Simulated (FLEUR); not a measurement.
## LuAgO2 in FLEUR: convergence with Kmax

Crystal: LuAgO2.

```xyz
4
Lattice="1.6868 0.9739 6.1966 -1.6868 0.9739 6.1966 0.0000 -1.9478 6.1966" Properties=species:S:1:pos:R:3 pbc="T T T"
Lu    0.0000    0.0000    9.2949
Ag    0.0000    0.0000    0.0000
O     0.0000    0.0000    2.0653
O     0.0000    0.0000   16.5246
```

The cell comes from a database or a generator and needn't be the stable form of this composition.

| Quantity | Value |
| --- | --- |
| Program | FLEUR MaX-R8.1 (later development tree) |
| Task | convergence study |
| Functional | LDA |
| Potentials or basis | all-electron |
| Basis | FLAPW |
| Kmax | 2.6 1/bohr |
| k mesh | 7 × 7 × 7 |
| Occupations | fermi-dirac, width 0.05 eV |
| Spin | no spin polarisation |

These are the settings of the first run; the series varies Kmax, with any setting tied to it.

Hardware: 1 thread of Intel(R) Xeon(R) 6975P-C (Granite Rapids) (shared host).

**Question.** The values tried are 2.6, 3, 3.4, 3.8, 4.2, 4.6, 5, 5.5, loosest first. From which on does the largest force stay within 0.005 eV/Å of the tightest run that finished?

**Answer.** From 5 on.

```
Kmax  energy less the tightest run, at zero smearing (meV/atom)  largest force (eV/Å)  gap on the mesh (eV)  SCF cycles  CPU time (s)  peak memory (GiB)
 2.6                                                    7935.40                 1.091                 1.369          22           110               0.15
   3                                                    3332.66                 0.311                 1.805          21           120               0.15
 3.4                                                    1285.17                 0.309                 2.047          21           150               0.15
 3.8                                                     474.42                 0.377                 2.074          21           190               0.16
 4.2                                                     166.83                 0.366                 2.115          21           230               0.16
 4.6                                                      55.88                 0.377                 2.119          21           310               0.16
   5                                                      15.91                 0.388                 2.123          21           410               0.16
 5.5                                                       0.00                 0.388                 2.124          21           630               0.18
```

Against the tightest run, the gap on the mesh stays within 0.01 eV from 4.2 on. Not settled before the last step: the energy (to 1 meV/atom). The tightest run that finished is the yardstick and may itself not be fully converged.

Caveat, for the tightest run too: spin-orbit coupling is left out, which moves the levels of the heavy elements; an odd mesh through Γ misses points on the zone boundary, where band edges often lie.
